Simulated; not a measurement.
Y2In: how the axes shrink under pressure

Y2In, P6_3/mmc, a = 5.391 Å, c = 6.778 Å. The structure is a COD entry; whether it is the stable form wasn't checked. The program: r2SCAN, PAW, 500 eV, Γ-centred 12×12×6 mesh on 6 atoms, Gaussian smearing 0.10 eV; no spin polarisation. Cell and atoms are relaxed at each pressure, and no other structure is tried, so the rows at high pressure may lie past a change of phase. y = 100 ln(c/c0) with c0 = 6.7783 Å, so nearly a change in per cent. The pressures are the targets, met within 0.03 GPa.

```tsv
P (GPa)	y	100 ln(a/a0)
-3.0	?	?
0.0	0.00	0.00
3.0	-1.87	-1.47
8.0	-4.54	-3.46
15.0	-7.37	-5.68
30.0	-11.85	-9.27
60.0	-17.67	-14.18
```

Question: Fit y = c1 P + c2 P² to the other rows, give the linear compressibility along c, and predict the missing y.

Answer: Least squares on the rows shown. y = −0.53205 P + 0.0039877 P². The linear compressibility along c is −c1/100 = 5.32 per TPa, against 4.08 along a from the same fit to the last column (its missing entry is 1.83): the crystal is softer along c at low pressure. The runs next to zero pressure give 6.95 and 5.50, so a parabola over the whole range misstates the start. With a term in P³ added, the coefficient of P becomes -0.6365, 20 % more, which shows how far this figure hangs on the form. At P = -3.0 the fit asked for gives 1.63. The run gave 2.30, so the fit is 0.67 too low, within twice the rms miss on the fitted rows (0.39).

Run times: 7 of the runs behind this (inputs of 6 atoms) took 2.9 to 5.4 min of wall time each (median 4.1 min), on one thread of Arm Neoverse V1. Among them: r2SCAN cell relaxation, 2.9 min. Launch command: `dft run input.yaml --threads 1 --pin off --max-ram 2560MiB --backend cpu --events-out ev --progress --plain --runs-dir out`. The hosts were shared, so the times are rough. The program was a development build.
